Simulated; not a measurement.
Spin–orbit splittings in SnAs

```yaml
crystal:
  lattice:
    - [0.00000, 2.87687, 2.87687]
    - [2.87687, 0.00000, 2.87687]
    - [2.87687, 2.87687, 0.00000]
  atoms:
    - { symbol: Sn, position: [0.50000, 0.50000, 0.50000] }
    - { symbol: As, position: [0.00000, 0.00000, 0.00000] }
```

Atom numbers follow the list: Sn1, As2.

The conventional cell has a = 5.754 Å, b = 5.754 Å, c = 5.754 Å, α = 90.00°, β = 90.00°, γ = 90.00°. Around Sn (atom 1) lie 6 As at 2.88 Å. As (atom 2) has 6 Sn at 2.88 Å as nearest neighbours.

The cell is the one relaxed in the Materials Project (mp-2182), not relaxed further here; entries there can be hypothetical.

All numbers are computed: DFT, PBE, all-electron LAPW, scalar-relativistic; DFT, PBE, all-electron LAPW, Dirac equation with spin-orbit coupling.

The runs use a Γ-centred 11×11×11 k mesh, Fermi–Dirac smearing of 0.03 eV, basis error target 1 meV/atom, no spin polarisation.

Levels between -6 and 2 eV, each run counted from its own valence-band top where it has a gap, else its Fermi level. Scalar levels are listed once for both spins; with the coupling every spinor state is counted. Levels near the edges of the range can cross them.

(1) At Γ (0.000, 0.000, 0.000) the scalar-relativistic levels are -2.81, -1.12 (×3). What are they with spin–orbit coupling?

(2) At K (0.375, 0.375, 0.750) the scalar-relativistic levels are -5.24, -2.66, -1.83. What are they with spin–orbit coupling?

(3) At L (0.500, 0.500, 0.500) the scalar-relativistic levels are -0.66 (×2), 0.83, 1.34 (×2). What are they with spin–orbit coupling?

## Answers

(1) -2.80 (×2), -1.42 (×2), -0.98 (×4).

(2) -5.25 (×2), -2.68 (×2), -1.82 (×2).

(3) -0.76 (×2), -0.57 (×2), 0.72 (×2), 1.23 (×2), 1.53 (×2).

Timing: of two timed runs behind this (inputs of 2 atoms), the shorter took 38 s of wall time and the longer 2.7 min, on one thread (processor not recorded). The program was a development build.
